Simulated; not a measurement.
# What strain does to HgBr (I4/mmm)

HgBr (started from an entry of an open crystallographic database), relaxed with r2SCAN+rVV10. Space group I4/mmm (No. 139), tetragonal; a = 4.606 Å, c = 11.261 Å in the conventional setting, 29.86 Å³ an atom. Hg is surrounded by 1 Hg at 2.58 Å and 1 Br at 2.58 Å; Br is surrounded by 1 Hg at 2.58 Å.

The axes x, y and z are those of this cell:
```xyz
4
Lattice="-2.3029 2.3029 5.6305 2.3029 -2.3029 5.6305 2.3029 2.3029 -5.6305" Properties=species:S:1:pos:R:3 pbc="T T T"
Hg    0.0000    0.0000    1.2889
Hg    0.0000    0.0000    9.9720
Br    0.0000    0.0000    3.8738
Br    0.0000    0.0000    7.3871
```

Unstrained: With PBE the valence top lies at Γ–S₀ (0.72 of the way from Γ) and the conduction bottom at Γ–M (0.62 of the way from Γ), 1.839 eV higher; the smallest vertical gap, at Γ–M (0.70 of the way from Γ), is 2.575 eV. r2SCAN gives an indirect gap of 2.183 eV, from Γ–S₀ (0.72 of the way from Γ) to Γ–M (0.62 of the way from Γ); the least direct gap is 2.909 eV at Γ–M (0.70 of the way from Γ). HSE06 gives an indirect gap of 2.733 eV, from Γ–S₀ (0.72 of the way from Γ) to Γ–M (0.62 of the way from Γ); the least direct gap is 3.414 eV at Γ–M (0.70 of the way from Γ). Meshes: PBE 8×8×8, r2SCAN 8×8×8, HSE06 6×6×6. Strains are changes of length per length, and xy shears are angles. After each strain the atoms were relaxed again with r2SCAN+rVV10 in this cell and within any symmetry left, so distortions that break it or need a larger cell weren't tested; points keep the names that they have in the unstrained zone. Calculated for a static, non-magnetic cell.

Changes of the least gap in eV (an overlap counts as a negative gap):
```tsv
strain	volume change (%)	space group	PBE	r2SCAN	HSE06
biaxial -5.46 % in x and y, z held	-10.6	I4/mmm	-0.607	-0.624	-0.689
uniaxial +5.91 % along y	+5.9	Immm	+0.238	+0.247	+0.278
xy shear, engineering strain (angle) +4.03 %	0.0	Fmmm	-0.028	-0.029	-0.029
isotropic -4.22 % on every length	-12.1	I4/mmm	-0.421	-0.421	-0.481
```

Biaxial -5.46 % in x and y, z held. HSE06: the gap goes from 2.733 to 2.044 eV (-0.689 eV); the edges go from Γ–S₀ (0.72) → Γ–M (0.62) to Γ–S₀ (0.71) → Γ–M (0.65). Stress change with PBE, compression positive: xx +3.80, yy +3.80, zz +3.31 GPa.

Uniaxial +5.91 % along y, other directions held. HSE06: the gap goes from 2.733 to 3.011 eV (+0.278 eV); the edges go from Γ–S₀ (0.72) → Γ–M (0.62) to (0.115, -0.307, 0.307) → Γ–M (0.61). Stress change with PBE, compression positive: xx -1.04, yy -1.17, zz -1.01 GPa.

Xy shear, engineering strain (angle) +4.03 %. HSE06: the gap goes from 2.733 to 2.704 eV (-0.029 eV); the edges go from Γ–S₀ (0.72) → Γ–M (0.62) to (0.208, -0.211, 0.214) → Γ–M (0.62). Stress change with PBE, compression positive: xx +0.09, yy +0.09, zz +0.07, xy -0.71 GPa.

Isotropic -4.22 % on every length. HSE06: the gap goes from 2.733 to 2.252 eV (-0.481 eV); the edges go from Γ–S₀ (0.72) → Γ–M (0.62) to (0.161, -0.276, 0.276) → Γ–M (0.59). Stress change with PBE, compression positive: xx +4.21, yy +4.21, zz +8.84 GPa.

Spin-orbit coupling is left out; in compounds of Pb, Bi, Tl or Hg it can lower a gap by up to about 1 eV, split its edges or invert the bands.

Where an edge lies off the special points, it is a point of the mesh or the k point where a search put PBE's edge or least direct gap, reused for the other functionals, whose own edges may lie a little apart.

Coordinates of k points refer to the reciprocal vectors of the primitive cell of the runs.

Wall-clock times with 4 atoms in the input: PBE single point (5 runs), 3.2 to 6.1 s each; r2SCAN single point (5 runs), 6.9 to 13 s each; HSE06 single point (5 runs), 2.8 to 4.3 min each. They ran on 4 threads of Arm Neoverse V2. Launch command: `dft run input.yaml --threads 4 --pin off --max-ram 4608MiB --backend cpu --events-out ev --progress --plain --runs-dir out`. Each time covers all that its run computed. The hosts were shared, so the times are rough. The program was a development build.
